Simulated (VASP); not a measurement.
A calculation with VASP 6.6.1 of Ti3AlC (native input, structure from a POSCAR):

The input INCAR:

```
SYSTEM = Ti3AlC
PREC = Accurate ; ENCUT = 500
EDIFF = 1E-6 ; ISMEAR = 0
SIGMA = 0.05 ; LREAL = .FALSE.
LASPH = .TRUE. ; NELM = 60
ALGO = Normal ; ISIF = 2
LWAVE = .FALSE. ; LCHARG = .FALSE.
GGA = CA ; NBANDS = 18
```

Contents of KPOINTS:

```
regular mesh
0
G
  7 7 7
  0 0 0
```

POSCAR

```
Ti3AlC
4.1699
    1.000008952253      0.000000000000      0.000000000000
    0.000000000000      1.000008952253      0.000000000000
    0.000000000000      0.000000000000      1.000008952253
Ti Al C
3 1 1
Direct
    0.0000000000      0.5000000000      0.5000000000
    0.5000000000      0.0000000000      0.5000000000
    0.5000000000      0.5000000000      0.0000000000
    0.0000000000      0.0000000000      0.0000000000
    0.5000000000      0.5000000000      0.5000000000
```

Potentials or basis: VASP PAW LDA potentials, release 64 (Ti, Al, C).

The run is started by

```console
$ cat potpaw_LDA.64/Ti/POTCAR potpaw_LDA.64/Al/POTCAR potpaw_LDA.64/C/POTCAR > POTCAR
$ mpirun -np 1 vasp_std > vasp.out
```

The cell comes from a database or a generator and needn't be the stable form of this composition.

Task: Write the same calculation in another form: ASE script, structure typed inline.

Result: As run:

File run.py:

```python
from ase import Atoms
from ase.calculators.vasp import Vasp
from ase.dft.bandgap import bandgap

atoms = Atoms(
    ['Ti', 'Ti', 'Ti', 'Al', 'C'],
    cell=[[4.16993733, 0.0, 0.0], [0.0, 4.16993733, 0.0], [0.0, 0.0, 4.16993733]],
    scaled_positions=[[0.0, 0.5, 0.5], [0.5, 0.0, 0.5], [0.5, 0.5, 0.0], [0.0, 0.0, 0.0], [0.5, 0.5, 0.5]],
    pbc=True,
)
calc = Vasp(
    directory='calc',
    xc='lda',
    pp='LDA',
    setups='minimal',
    prec='Accurate',
    encut=500,
    ediff=1e-06,
    ismear=0,
    sigma=0.05,
    lreal=False,
    lasph=True,
    nelm=60,
    algo='Normal',
    isif=2,
    lwave=False,
    lcharg=False,
    kpts=[7, 7, 7],
    gamma=True,
)
atoms.calc = calc

print('energy (eV):', atoms.get_potential_energy())
print('free energy (eV):', atoms.get_potential_energy(force_consistent=True))
print('forces (eV/A):')
print(atoms.get_forces())
print('stress (eV/A^3, Voigt):', atoms.get_stress())
print('Fermi level (eV):', calc.get_fermi_level())
gap, top, bottom = bandgap(calc)
print('band gap (eV):', gap, 'from (spin, k, band)', top, 'to', bottom)
```

Potentials or basis: VASP PAW LDA potentials, release 64 (Ti, Al, C).

Command:

```console
$ python run.py
```

Both were run:

|  | native input, structure from a POSCAR | ASE script, structure typed inline |
| --- | --- | --- |
| Pressure | -6.8 GPa | -6.8 GPa |
| Band gap on the k mesh | none (metal or under the smearing width) | none (metal or under the smearing width) |

Keys that steer only the numerical path or the files written may differ.

Cost: of two timed runs behind this (LDA single point; inputs of 5 atoms), the shorter took 23 s of wall time and the longer 26 s, on one MPI rank of AMD EPYC 7R13 (Zen 3). The hosts were shared, so the times are rough.
